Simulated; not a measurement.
ZrO2: moving O off its site

ZrO2, Fm-3m, a = 5.070 Å (as given, not relaxed at this level: 6.8 GPa). This isn't the usual stable structure of the compound. The program: PBE, PAW, 420 eV, Γ-centred 6×6×6 mesh on 12 atoms, Gaussian smearing 0.05 eV; no spin polarisation.

```xyz
12
Lattice="5.0700 0.0000 0.0000 0.0000 -5.0700 0.0000 0.0000 0.0000 -5.0700" Properties=species:S:1:pos:R:3 pbc="T T T"
Zr    0.0000   -2.5350   -2.5350
Zr    2.5350    0.0000   -2.5350
Zr    2.5350   -2.5350    0.0000
Zr    0.0000    0.0000    0.0000
O     1.2675   -1.2675   -1.2675
O     3.8025   -3.8025   -1.2675
O     3.8025   -1.2675   -3.8025
O     1.2675   -3.8025   -3.8025
O     3.8025   -3.8025   -3.8025
O     1.2675   -1.2675   -3.8025
O     1.2675   -3.8025   -1.2675
O     3.8025   -1.2675   -1.2675
```

Atom 5 (O) moves by x along the unit vector (1.000, 0.000, 0.000), with its periodic images; all else is held. y is the free energy of the cell over the start, F the force along the path summed over the moved atoms. Symmetry makes y even in x.

| x (Å) | y (meV) | F (eV/Å) |
| --- | --- | --- |
| -0.300 | ? | ? |
| -0.180 | 192.6 | 2.16 |
| -0.060 | 21.2 | 0.71 |
| 0.000 | 0.0 | 0.00 |
| 0.060 | 21.2 | -0.71 |
| 0.120 | 85.2 | -1.43 |
| 0.150 | 133.4 | -1.79 |
| 0.210 | 262.9 | -2.53 |
| 0.240 | 344.5 | -2.91 |
| 0.270 | 437.6 | -3.30 |

Question: Fit y = c2 x² + c4 x⁴ to the energies of the other rows, give the force constant, and predict energy and force of the missing row.

Answer: Least squares on the rows shown. y = 5896.8 x² + 1456.0 x⁴. The force constant is 2 c2 = 11.8 eV/Å², for the cell as given, at 6.8 GPa (for all images moving together, not for a lone atom). The force −dy/dx at the missing row is 3.70 eV/Å (computed 3.69). At x = -0.300 the fit asked for gives 542.5 meV. The run gave 542.4 meV, so the fit is 0.1 meV too high, a small miss on the scale of the series.

Timing: 10 of the runs behind this (PBE single point; inputs of 12 atoms) needed 2.6 to 26 s of wall time each (median 15 s), on 1 to 2 threads of AMD EPYC 9R45 (Zen 5) or Arm Neoverse V2. Launch command of the longest: `dft run input.yaml --threads 2 --pin off --max-ram 5120MiB --backend cpu --events-out ev --progress --plain --runs-dir out`. The hosts were shared, so the times are rough. The program was a development build.
